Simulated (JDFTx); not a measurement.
Runs of JDFTx 1.7.0 (patched build) on PbO (Litharge). The structure is tetragonal, space group P4/nmm (No. 129). The conventional cell has a = 3.990 Å, b = 3.990 Å, c = 5.010 Å, α = 90.00°, β = 90.00°, γ = 90.00°. Pb (site symmetry 4mm) is surrounded by 4 O at 2.33 Å. O (site symmetry -4m2) has 4 Pb at 2.33 Å as nearest neighbours. 

```tsv
task	level	potentials or basis	cell	k mesh	cutoff (eV)	max SCF steps	SCF threshold on the energy	solver of the electrons	further solve for the empty bands	band ratio of the Davidson solver	mesh quality	gap on the mesh (eV)	pressure (GPa)	largest force (eV/Å)
single point	r2SCAN	SG15-PBE-1.2	as given	3 × 3 × 2	1088	100	1e-09 Ha	scf	yes	-	coarse	2.27	-0.8	0.36
single point	PBEsol	PseudoDojo-SR-PBEsol-0.4.1-standard with smoothed tails	atoms moved at random, drawn with an rms of 0.05 Å	7 × 7 × 6	1143	100	1e-09 Ha	scf	yes	-	not flagged	1.30	-0.7	0.48
single point	PBEsol	PseudoDojo-SR-PBEsol-0.4.1-standard with smoothed tails	as given	7 × 7 × 6	1143	100	1e-09 Ha	scf	yes	-	not flagged	1.35	(a)	(b)
relaxation of cell and atoms	PBEsol	PseudoDojo-SR-PBEsol-0.4.1-standard with smoothed tails	relaxed	5 × 5 × 4	1143	100	1e-09 Ha	scf	no	-	coarse	1.68	-0.1	0.03
```

Alike in all rows: no spin polarisation; smearing fermi-dirac 0.05 eV.

Question: Fill in the values left out.

Answer: (a) -0.3; (b) 0.24.

Caveats: some runs use coarse meshes; spin-orbit coupling is left out, which as a rule narrows the gap of such compounds by several tenths of an eV; an odd mesh through Γ misses points on the zone boundary, where band edges often lie; meta-GGA forces are noisy on this grid (some runs); the potentials were made for another functional, which shifts forces and pressure (some runs).

A k mesh can miss the band edges, and the runs leave out spin-orbit coupling on Pb.

Wall-clock times with 4 atoms in the input: r2SCAN single point, 2.6 min on one thread of Intel Xeon Platinum 8488C (Sapphire Rapids); PBEsol cell relaxation, 7.2 min on one thread of Intel Xeon 6975P-C (Granite Rapids); PBEsol single point (2 runs), 6.4 to 21 min each on one thread of Intel Xeon Platinum 8259CL (Skylake/Cascade Lake). Launch command: `jdftx -c 1 -i PbO.in -o PbO.out`. Each time covers all that its run computed. The hosts were shared with other jobs, which can slow a run.
